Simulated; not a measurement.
# AlSbO4: the gap against volume

AlSbO4, Cmmm, a = 6.354 Å, b = 6.551 Å, c = 3.050 Å. The structure is a Materials Project entry; whether it is the stable form wasn't checked. The program: PBE, PAW, 420 eV, Γ-centred 6×6×10 mesh on 6 atoms, Gaussian smearing 0.02 eV; no spin polarisation. Shape and atoms are relaxed at each volume; x = ln(V/V0) with V0 = 10.579 Å³/atom. The gap is read at the mesh points alone.

| x | gap y (eV) |
| --- | --- |
| -0.1278 | 2.869 |
| -0.0943 | 2.499 |
| -0.0619 | 2.160 |
| -0.0305 | ? |
| 0.0000 | 1.576 |
| 0.0296 | 1.337 |
| 0.0583 | 1.150 |
| 0.0953 | 0.990 |

Task: Fit a straight line to the other rows, give the volume deformation potential of the gap and its pressure coefficient, and predict the missing gap. B0 = 183.2 GPa.

Result: Means x = -0.01440, y = 1.7973; Σ(Δx)² = 0.04096, ΣΔxΔy = -0.3539; the slope is their ratio. y = 1.6729 − 8.6392 x. The slope is the deformation potential a = dE_g/d ln V = -8.64 eV, and dE_g/dP = −a/B0 = 47.2 meV/GPa. With a term in x² added, the coefficient of x becomes -8.013, 7 % less, which shows how far this figure hangs on the form. At x = -0.0305 the fit asked for gives 1.936 eV. The run gave 1.852 eV, so the fit is 0.084 eV too high, within twice the rms miss on the fitted rows (0.082 eV): the form describes this series only roughly.

Spin-orbit coupling is left out, which matters for the bands of heavy elements. Semilocal functionals give gaps under the measured ones; changes of the gap mostly carry over better.

Cost: 8 runs of about 5.5 core-minutes in all, on Arm Neoverse V2 (shared hosts).